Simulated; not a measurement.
SnS — quadrupolar parameters

The cell is a Materials Project structure (computed, not necessarily an observed phase) whose atoms were relaxed with r2SCAN, the cell held.

Space group Pnma (No. 62); a = 11.3920, b = 3.9569, c = 4.5328 Å.

```csv
site,Wyckoff,site symmetry,x,y,z
Sn,4c,.m.,0.6215,0.2500,0.3668
S,4c,.m.,0.3479,0.2500,0.0117
```

One atom of each set is listed.

Level of theory: DFT, r2SCAN, plane waves and PAW, scalar-relativistic, 500 eV cutoff, Γ-centred 3×8×7 k-points, Fermi–Dirac smearing 0.01 eV.

Conventions: |V_zz| ≥ |V_yy| ≥ |V_xx|, η = (V_xx − V_yy)/V_zz, C_Q = eQV_zz/h.

33S: I = 3/2, Q = -69.40 mb. Quadrupole moments are those of Pyykkö's year-2017 table.

| site | atoms | first shell | V_zz (10²¹ V/m²) | η | C_Q (MHz) |
| --- | --- | --- | --- | --- | --- |
| Sn | 4 | 3 S at 2.64 Å | -13.59 | 0.33 | – |
| S | 4 | 3 Sn at 2.64 Å | -4.48 | 0.01 | 7.52 |

At Sn and S V_zz stands upright on the plane through its three neighbours (within 10°) in each case.

Sn has no stable isotope with a ground-state quadrupole moment in the table, so no C_Q is given.

Without spin–orbit coupling (the program notes it for Sn) the gradients can shift by some per cent, and by up to a factor of two, as the program warns. With these PAW files V_zz is typically within 2 to 3 % of all-electron values, but misses above 10 % occur on Sn.

Cost: the run behind this (8 atoms in its input) took 6.8 min (wall time) on one thread of Arm Neoverse N1, with a peak memory of 1.2 GiB. The command was `dft run input.yaml --threads 1 --pin off --max-ram 3072MiB --backend cpu --events-out ev --progress --plain --runs-dir out`. The host was shared, so the time is rough. The program was a development build.
